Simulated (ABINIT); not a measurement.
Crystal: MgZnO2.

```
Zn Mg O
1.0
     3.30570    0.00000    0.00000
    -1.65285    2.86282    0.00000
     0.00000    0.00000    5.20910
Zn Mg O
1 1 2
Direct
  0.66667 0.33333 0.00318
  0.33333 0.66667 0.49674
  0.66667 0.33333 0.38934
  0.33333 0.66667 0.88273
```

The cell comes from a database or a generator and needn't be the stable form of this composition.

| Quantity | Value |
| --- | --- |
| Program | ABINIT 10.8.3 (patched build) |
| Task | single point |
| Functional | PBE |
| Potentials or basis | JTH PAW PBE v2.0 |
| Cutoff | 626 eV |
| k mesh | 9 × 9 × 5 |
| Occupations | fermi-dirac, width 0.05 eV |
| Spin | no spin polarisation |

On this cell: pressure -0.9 GPa; largest force 0.047 eV/Å; band gap on the k mesh 1.71 eV, direct.

The same run follows on a disturbed copy (atoms moved at random, drawn with an rms of 0.05 Å):

```
Zn Mg O
1.0
     3.30570    0.00000    0.00000
    -1.65285    2.86282    0.00000
     0.00000    0.00000    5.20910
Zn Mg O
1 1 2
Direct
  0.65189 0.34128 0.00720
  0.31456 0.66566 0.48966
  0.65231 0.32018 0.38855
  0.32921 0.65413 0.88215
```

What does the disturbed cell give?

The energy moves by +12.3 meV/atom; pressure -0.4 GPa; largest force 0.678 eV/Å; band gap on the k mesh 1.65 eV, direct.

Forces on the atoms (eV/Å):
```
Zn   0.488 -0.360 -0.303
Mg   0.309 -0.326  0.463
O   -0.252  0.328 -0.045
O   -0.545  0.357 -0.115
```

Stress tensor (GPa, compression positive):
```
-0.10 -0.60  1.38
-0.60 -0.33 -1.10
 1.38 -1.10 -0.85
```

Caveats: the atomic spheres overlap (some runs).

Of two timed runs behind this (PBE single point; inputs of 4 atoms), the shorter took 3.2 min of wall time and the longer 15 min, on one thread of Arm Neoverse V1. Launch command: `abinit run.abi > log 2>&1`. The hosts were shared with other jobs.
